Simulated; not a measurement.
## ³⁹K nuclear quadrupole resonance in K3AsSe4

Cell: a Materials Project structure (computed, not necessarily an observed phase), atoms as given.

```
K As Se
1.0
     9.48982    0.00000    0.00000
     0.00000   10.98814    0.00000
     0.00000    0.00000    9.90913
K As Se
12 4 16
Direct
  0.64024 0.25000 0.41911
  0.14024 0.25000 0.08089
  0.35976 0.75000 0.58089
  0.85976 0.75000 0.91911
  0.56819 0.95477 0.19475
  0.06819 0.54523 0.30525
  0.43181 0.45477 0.80525
  0.93181 0.04523 0.69475
  0.43181 0.04523 0.80525
  0.93181 0.45477 0.69475
  0.56819 0.54523 0.19475
  0.06819 0.95477 0.30525
  0.72237 0.25000 0.97616
  0.22237 0.25000 0.52384
  0.27763 0.75000 0.02384
  0.77763 0.75000 0.47616
  0.84981 0.42460 0.02880
  0.34981 0.07540 0.47120
  0.15019 0.92460 0.97120
  0.65019 0.57540 0.52880
  0.15019 0.57540 0.97120
  0.65019 0.92460 0.52880
  0.84981 0.07540 0.02880
  0.34981 0.42460 0.47120
  0.67582 0.25000 0.74634
  0.17582 0.25000 0.75366
  0.32418 0.75000 0.25366
  0.82418 0.75000 0.24634
  0.50854 0.25000 0.09433
  0.00854 0.25000 0.40567
  0.49146 0.75000 0.90567
  0.99146 0.75000 0.59433
```

Atoms are numbered from 1 in the order listed; like atoms form one site, named after its first atom.

Level of theory: DFT, PBE, plane waves and PAW, scalar-relativistic, 420 eV cutoff, Γ-centred 3×3×3 k-points, Fermi–Dirac smearing 0.02 eV.

³⁹K: I = 3/2, Q = 60.30 mb (year-2017 value). Static lattice, zero field.

Sites with a gradient: K1 (atoms 1, 2, 3, 4; 7 Se at 3.26–3.74 Å; also 2 K at 3.99 Å); K5 (atoms 5, 6, 7, 8, 9, 10, …; 7 Se at 3.28–3.71 Å; also 1 K at 3.99 Å).

Problem. The simulated spectrum has lines at 0.647, 1.07 MHz. Sort them into the sets that belong together, and say which site each set most likely comes from.

Solution. For I = 3/2 there is one line, ν = (|C_Q|/2)(1 + η²/3)^½. K1: 0.647 MHz (|C_Q| = 1.27 MHz, η = 0.30). K5: 1.07 MHz (|C_Q| = 1.94 MHz, η = 0.81).

The sites follow from the calculation. Like point charges on the first shell alone (each adding as 1/d³) would give the same order.

The largest force is 0.4 eV/Å, so the atoms aren't at the calculated equilibrium and relaxing them would move these values.

Cost: the run behind this (32 atoms in its input) took 4.4 min of wall time on one thread of Arm Neoverse V2. The command was `dft run input.yaml --threads 1 --pin off --max-ram 3072MiB --backend cpu --events-out ev --progress --plain --runs-dir out`. The host was shared, so the time is rough. The program was a development build.
